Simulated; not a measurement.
**MgTi4P6O24, one structure, two calculations**

Cell: a computed structure from the Materials Project (it need not be an observed phase), atoms as given.

```cif
data_MgTi4P6O24
_symmetry_space_group_name_H-M 'R-3:H'
_symmetry_Int_Tables_number 148
_cell_length_a 8.6552
_cell_length_b 8.6552
_cell_length_c 20.9260
_cell_angle_alpha 90.000
_cell_angle_beta 90.000
_cell_angle_gamma 120.000
loop_
_atom_site_label
_atom_site_type_symbol
_atom_site_symmetry_multiplicity
_atom_site_Wyckoff_symbol
_atom_site_fract_x
_atom_site_fract_y
_atom_site_fract_z
Mg Mg 3 b 0.0000 0.0000 0.5000
Ti2 Ti 6 c 0.0000 0.0000 0.6468
Ti3 Ti 6 c 0.0000 0.0000 0.1333
P P 18 f 0.0490 0.6756 0.4204
O12 O 18 f 0.8173 0.0100 0.6919
O15 O 18 f 0.4753 0.1562 0.5212
O24 O 18 f 0.9728 0.1562 0.5766
O27 O 18 f 0.6450 0.1362 0.4171
```

One atom of each set is listed; the run and its k-mesh use a cell of 35 atoms with edges of 8.58, 8.58, 8.58 Å.

First run. All values are calculated (DFT, PBE, plane waves and PAW, scalar-relativistic, 420 eV cutoff, Γ-centred 3×3×3 k-points, Fermi–Dirac smearing 0.02 eV), not measured.

```tsv
site	V_zz (10²¹ V/m²)	η
Mg	-1.35	0.00
Ti2	-0.079	0.00
Ti3	2.02	0.00
P	1.62	0.91
O12	9.78	0.07
O15	9.96	0.08
O24	9.56	0.61
O27	9.40	0.16
```

Second run. The same atoms and settings, except that the gradients are read without the response of the frozen cores to their surroundings (frozen_core: stored), which the first run includes.

**Question.** What does the second run give?

**Answer.** 

| site | V_zz | η | change of V_zz |
| --- | --- | --- | --- |
| Mg | -1.38 | 0.00 | -0.03 |
| Ti2 | -0.15 | 0.00 | -0.07 |
| Ti3 | 2.05 | 0.00 | +0.03 |
| P | 1.61 | 1.00 | -0.01 |
| O12 | 10.09 | 0.07 | +0.31 |
| O15 | 10.29 | 0.08 | +0.33 |
| O24 | 9.85 | 0.61 | +0.29 |
| O27 | 9.71 | 0.16 | +0.31 |

The largest change of V_zz is on O15, from 9.96 to 10.29. In per cent, |V_zz| changes by +2 on Mg, +1 on Ti, -1 on P, +3 on O (all sites that start above 0.5).

The largest force is 0.3 eV/Å, so the atoms aren't at the calculated equilibrium and relaxing them would move these values.

Cost: of two timed runs behind this (inputs of 35 atoms), the shorter needed 29 s of wall time and the longer 31 s, on one thread of Intel Xeon 6975P-C (Granite Rapids). Launch command: `dft run input.yaml --threads 1 --pin off --max-ram 2560MiB --backend cpu --events-out ev --progress --plain --runs-dir out`. The hosts were shared, and the program was a development build.
